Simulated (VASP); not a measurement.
**RbAu: single point with PBEsol**

Crystal: RbAu.

```
CELL_PARAMETERS angstrom
4.09800 0.00000 0.00000
0.00000 4.09800 0.00000
0.00000 0.00000 4.09800
ATOMIC_POSITIONS crystal
Rb 0.50000 0.50000 0.50000
Au 0.00000 0.00000 0.00000
```

```yaml
Program: VASP 6.6.1
Task: single point
Functional: PBEsol
Potentials_or_basis: VASP PAW PBE potentials, release 64 (Rb_sv, Au)
Cutoff: 520 eV
k_mesh: 4 × 4 × 4
Occupations: gaussian, width 0.1 eV
Spin: no spin polarisation
```

The pressure is -0.6 GPa and the band gap on the k mesh is 0.15 eV, indirect (least direct gap 1.58 eV).

Levels at points of the mesh, in eV from the valence-band top:
| k point | band 8 | band 9 | band 10 | band 11 | band 12 | band 13 |
| --- | --- | --- | --- | --- | --- | --- |
| (0.00, 0.00, 0.00) | -2.53 | -2.53 | -2.53 | 4.62 | 4.62 | 6.30 |
| (0.50, 0.00, 0.00) | -2.59 | -2.49 | -1.58 | 0.15 | 4.58 | 4.86 |
| (0.50, 0.50, 0.00) | -2.71 | -2.27 | -1.33 | 2.53 | 2.53 | 4.56 |
| (0.50, 0.50, 0.50) | -2.26 | -2.26 | 0.00 | 1.58 | 1.58 | 1.58 |

Wall time 7.9 s on 1 thread of Intel(R) Xeon(R) 6975P-C (Granite Rapids), with other jobs on the host, peak memory 0.16 GiB.

Caveat: the PAW data sets were made with another functional, which shifts forces and pressure a little; spin-orbit coupling is left out, which moves the levels of the heavy elements. A k mesh can miss the band edges.
